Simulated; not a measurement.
**V₂H (C2/m)**

These are results of an electronic-structure code, DFT PBEsol, scalar-relativistic, plane waves, PAW, not measurements.

Settings: cutoff 420 eV, Γ-centred mesh 18×18×10 on the computed 3-atom cell, Gaussian smearing of 0.10 eV; no spin polarisation.

The structure is relaxed at this level of theory with its symmetry kept. Whether it is the stable form of this composition wasn't checked.

```
V H
1.0
     2.18926   -1.45971   -0.03483
     2.18926    1.45971   -0.03483
    -0.48895    0.00000    4.37672
V H
2 1
Direct
  0.77084 0.77084 0.73196
  0.22916 0.22916 0.26804
  0.50000 0.50000 0.00000
```

Question: Formation energy from the elements' standard states (uncorrected)?

Answer: -0.198 eV/atom.

Question: Density of states at the Fermi level?

Answer: 2.18 states/eV per cell.

Question: Löwdin character within 0.5 eV of the Fermi level?

Answer: V 3d 90 %, unprojected 4 %.

Question: Bulk modulus?

Answer: 205 GPa.

Question: Its pressure derivative?

Answer: 4.0.

Question: Bader charges (e)?

Answer: V (2 in the cell) 0.32, H (1 in the cell) -0.63.

A ferromagnetic start lost its moments in a first run, so spin was left out; other magnetic orders weren't tried.

Time and hardware: 8 of the runs behind this took 1.5 s to 2 min of wall time each (median 1.7 min), on 1 to 4 threads of Arm Neoverse V1 or Arm Neoverse V2 (where recorded). Some hosts were shared, so the times are rough. The program was a development build.
